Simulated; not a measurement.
# AgAu under changes of volume

One of the cells (17.408 Å³/atom); the others are scaled copies at fixed shape and fractional positions:

```xyz
2
Lattice="1.4576 0.8415 4.7306 -1.4576 0.8415 4.7306 0.0000 -1.6831 4.7306" Properties=species:S:1:pos:R:3 pbc="T T T"
Au    0.0000    0.0000    7.0960
Ag    0.0000    0.0000    0.0000
```

The cell comes from a database or a generator and needn't be the stable form of this composition.

```yaml
Program: an electronic-structure code
Functional: PBE
Potentials_or_basis: all-electron LAPW, scalar-relativistic
Cutoff: 260 eV (chosen from the basis error)
Basis_error_allowed: 0.0005 eV/atom
k_mesh: 11 × 11 × 11
Occupations: fermi-dirac, width 0.05 eV
Spin: no spin polarisation
```

| volume (Å³/atom) | energy over the lowest point (meV/atom) | pressure (GPa) |
| --- | --- | --- |
| 16.364 | 53.72 | 12.8 |
| 16.712 | 29.91 | 9.1 |
| 17.060 | ? | ? |
| 17.408 | 3.93 | 3.1 |
| 17.756 | 0.00 | 0.6 |
| 18.104 | 1.11 | -1.6 |
| 18.453 | 6.65 | -3.5 |

Task: What does the run at 17.060 Å³/atom give?

Result: Energy over the lowest point 13.63 meV/atom; pressure 5.9 GPa.

Worked out: A Birch-Murnaghan fit of order 3 (a polynomial in V^(-2/3)) to the other rows has its minimum at 17.85 Å³/atom with B0 = V·E''(V) = 115 GPa and B' = 5.9 at fixed shape and positions, which overstates the stiffness. It gives 13.63 meV/atom at 17.060 Å³/atom, against the run's 13.63, and -dE/dV = 5.9 GPa, against 5.9.

Energies are extrapolated to zero smearing.

The runs don't all hold the same shells in valence.

Timing: 7 timed runs behind this (PBE single point; inputs of 2 atoms) needed 31 to 41 s of wall time each (median 33 s), on one thread of Intel Xeon 6975P-C (Granite Rapids). Launch command: `dft run input.yaml --threads 1 --pin off --max-ram 3072MiB --backend cpu --events-out ev --progress --plain --runs-dir out`. The hosts were shared, and the program was a development build.
